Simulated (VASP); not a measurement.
Write the native input for VASP 6.6.1 that does the following.

```
Task                   : band structure
Functional             : PBE
Potentials or basis    : VASP PAW PBE potentials, release 54 (Tl_d, Cl)
Cutoff                 : 900 eV
k mesh                 : 7 × 7 × 7
Occupations            : fermi-dirac, width 0.05 eV
Spin                   : no spin polarisation
Further INCAR settings : ALGO = Normal; EDIFF = 1e-07
```

The structure of TlCl lies in POSCAR:

```
TlCl
1.0
    0.0000000000      3.2195507644      3.2195507644
    3.2195507644      0.0000000000      3.2195507644
    3.2195507644      3.2195507644      0.0000000000
Tl Cl
1 1
Direct
    0.0000000000      0.0000000000      0.0000000000
    0.5000000000      0.5000000000      0.5000000000
```

The cell comes from a database or a generator and needn't be the stable form of this composition.

One way to write it, as run:

INCAR

```
ALGO = Normal
EDIFF = 1E-7
ENCUT = 900
GGA = PE
ISIF = 2
ISMEAR = -1
LASPH = True
LCHARG = False
LREAL = False
LWAVE = False
NELM = 80
PREC = Accurate
SIGMA = 0.05
```

KPOINTS

```
k-points
0
Gamma
  7 7 7
```

KPOINTS_OPT

```
path GXWKGLUWLK,UX
10
line-mode
reciprocal
 0.0000000000  0.0000000000  0.0000000000  G
 0.5000000000  0.0000000000  0.5000000000  X

 0.5000000000  0.0000000000  0.5000000000  X
 0.5000000000  0.2500000000  0.7500000000  W

 0.5000000000  0.2500000000  0.7500000000  W
 0.3750000000  0.3750000000  0.7500000000  K

 0.3750000000  0.3750000000  0.7500000000  K
 0.0000000000  0.0000000000  0.0000000000  G

 0.0000000000  0.0000000000  0.0000000000  G
 0.5000000000  0.5000000000  0.5000000000  L

 0.5000000000  0.5000000000  0.5000000000  L
 0.6250000000  0.2500000000  0.6250000000  U

 0.6250000000  0.2500000000  0.6250000000  U
 0.5000000000  0.2500000000  0.7500000000  W

 0.5000000000  0.2500000000  0.7500000000  W
 0.5000000000  0.5000000000  0.5000000000  L

 0.5000000000  0.5000000000  0.5000000000  L
 0.3750000000  0.3750000000  0.7500000000  K

 0.6250000000  0.2500000000  0.6250000000  U
 0.5000000000  0.0000000000  0.5000000000  X
```

Potentials or basis: VASP PAW PBE potentials, release 54 (Tl_d, Cl).

Command:

```console
$ cat potpaw_PBE.54/Tl_d/POTCAR potpaw_PBE.54/Cl/POTCAR > POTCAR
$ mpirun -np 1 vasp_std > vasp.out
```

It gave:

```
Pressure                : 0.9 GPa
Band gap on the k mesh  : 2.72 eV, direct
Band gap along the path : 2.43 eV, direct
```

Caveat: spin-orbit coupling is left out, which as a rule narrows the gap of such compounds by several tenths of an eV; the mesh misses the band edges, which the band path finds closer together.

It took 120 s on 1 thread of Intel(R) Xeon(R) 6975P-C (Granite Rapids), with other jobs on the host, peak memory 0.32 GiB.
